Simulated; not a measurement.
This script drives the DFT code, driven from Python.

`lr_u.py`:
```python
"""Hubbard U of Co4N from linear response."""

import dft as az


def main() -> None:
    co4n = (
        az.Lattice.of((3.709531, 0.0, 0.0), (0.0, 3.709531, 0.0), (0.0, 0.0, 3.709531))
        .atom("Co", (0.5, 0.0, 0.0))
        .atom("Co", (0.0, 0.5, 0.0))
        .atom("Co", (0.0, 0.0, 0.5))
        .atom("Co", (0.5, 0.5, 0.5))
        .atom("N", (0.0, 0.0, 0.0))
        .moments(Co=2.5)
    )

    setup = (
        co4n.calculation()
        .occupations("fermi_dirac", width=0.15)
        .kpoints(6)
        .basis(510)
        .functional("lda")
        .spin(az.SpinTreatment.COLLINEAR)
        .hubbard("Co", "d", u_eff="linear-response")
        .band_table()
    )
    # within one cell the perturbed atoms see their images, so U is that of this cell
    found = []


    def keep(event):
        if event["event"] == "lr_u_result":
            found.append(event["data"])


    res = setup.session().plan().execute(on_event=keep)
    data = res.report
    for orbit in found[-1]["orbits"]:
        print(f"sites {orbit['sites']}: n0 = {orbit['n0']:.3f}, chi0 = {orbit['chi0_per_ev']:.4f}/eV, chi = {orbit['chi_per_ev']:.4f}/eV, U = {orbit['u_ev']:.2f} eV")
    print("cycles:", found[-1]["n_cycles"], " band edges:", data.get("band_edges_ev"))
    print("site moments (muB):", [round(m, 2) for m in data["site_moments_mub"]])
    print("electrons up, down:", [round(n, 3) for n in data["spin_occupation_sums"]])


if __name__ == "__main__":
    main()
```

It is started by `python lr_u.py`. How long does it take on 1 thread of Arm Neoverse V2, with other jobs on the host, and how much memory does it need?

It took about 14 min, with a peak of 1.8 GiB, for 1 run of the engine.

```console
$ python lr_u.py
RunWarning: iteration 1: there is no memory in which an SCF minimises its free energy, or in which one mixes in the place of another whose close was not accepted (`scf.algorithm`, [...]
RunWarning: the run takes no state from an SCF along what the orbitals of the run's state read of its open shells (or to have them read: on a GPU, or by another smearing), with 46 of the crystal's [...]
sites [0, 1, 2]: n0 = 7.798, chi0 = -1.1186/eV, chi = -0.1451/eV, U = 6.01 eV
sites [3]: n0 = 7.781, chi0 = -1.4763/eV, chi = -0.1745/eV, U = 5.10 eV
cycles: 1  band edges: None
site moments (muB): [1.42, 1.62, 1.62, 1.89, -0.0]
electrons up, down: [40.0, 33.0]
```
(Warnings from the package without file and line, shortened.)

Notes:
- The magnetic order follows from the starting moments and needn't be the lowest.
- For a metal this k-point mesh is coarse: on a finer one energies can move by several to tens of meV an atom and pressures by half a GPa or more, differences at one mesh by less.
- The structure comes from a database of computed cells and needn't be a stable or known phase.
- Gaps and levels are Kohn-Sham values on a finite set of k-points.
- The computed U depends on the projectors, on the cell (the perturbed atoms see their images) and on the spin treatment typed in the script; a run with no .spin step is spin-unpolarised.
